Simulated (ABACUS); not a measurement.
# MnHg: equation of state with PBE

Crystal: MnHg.

```
CELL_PARAMETERS angstrom
3.31500 0.00000 0.00000
0.00000 3.31500 0.00000
0.00000 0.00000 3.31500
ATOMIC_POSITIONS crystal
Hg 0.00000 0.00000 0.00000
Mn 0.50000 0.50000 0.50000
```

```
Program                                       : ABACUS 3.10.1
Task                                          : equation of state
Functional                                    : PBE
Potentials or basis                           : PseudoDojo NC SR 0.4.1 PBE standard
Cutoff                                        : 1320 eV
Density cutoff                                : 5279 eV
Basis                                         : plane waves
k mesh                                        : 8 × 8 × 8
Occupations                                   : fermi-dirac, width 0.05 eV
Spin                                          : collinear spin, ferromagnetic start
Starting moments                              : [0.0, 4.0] μB
Radial cutoff of the potentials (pseudo_rcut) : 10 bohr
SCF threshold on the density                  : 1e-08
Max SCF steps                                 : 100
Eigensolver                                   : dav
Mixing                                        : broyden
Mixing share                                  : 0.4
Symmetry key                                  : 1
```

```json
{"Equilibrium volume": "18.49 Å³/atom", "Bulk modulus": "72 GPa", "Pressure derivative of the bulk modulus": "6.9 (rough: it moves with the points fitted)"}
```

Energy against volume, from the lowest point:
| volume (Å³/atom) | energy (meV/atom) |
| --- | --- |
| 17.122 | 27.51 |
| 17.486 | 13.96 |
| 17.850 | 5.19 |
| 18.215 | 0.81 |
| 18.579 | 0.00 |
| 18.943 | 2.14 |
| 19.308 | 7.13 |

All runs of the series together: 5.4 min on 4 threads of Intel(R) Xeon(R) Platinum 8259CL CPU @ 2.50GHz (Skylake/Cascade Lake) (shared host).

The run has no spin-orbit coupling, so splittings on Hg are missing. PBE usually gives volumes a little too large and moduli too small.
